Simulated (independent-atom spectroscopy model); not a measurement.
Calculated core-loss signals from Born partial cross sections, each subshell integrated from its own tabulated edge; fine structure, white lines and giant resonances are missing. Listed are K, p, d and f edges from 35 to 3200 eV; where a pair is split by more than 0.35 of the window only the lower edge is given, and overlap of windows is ignored. Conditions: 80 keV beam, collection semi-angle 10 mrad, window 50 eV.

Question: Which composition gives this spectrum?

| edge (eV) | relative intensity |
| --- | --- |
| 64 | 100.0 |
| 188 | 27.1 |
| 405 | 11.0 |
| 532 | 5.9 |
| 618 | 1.3 |

In this model the signal per atom, relative to the largest, is 1.00 for the peak at 64, 0.271 for the peak at 188, 0.0234 for the peak at 532.

A. Cd₂B₂O₅
B. Cd₃B₂O₆
C. Cd₄B₆O₁₃
D. Cd₂B₂O₃

Answer: A. Assignments: 64 Cd N2,3, 188 B K, 405 Cd M4,5, 532 O K, 618 Cd M3. Intensity over signal per atom gives Cd 100.0/1.00 ≈ 100, B 27.1/0.271 ≈ 100, O 5.9/0.0234 ≈ 250, in the ratio 2 : 2 : 5.
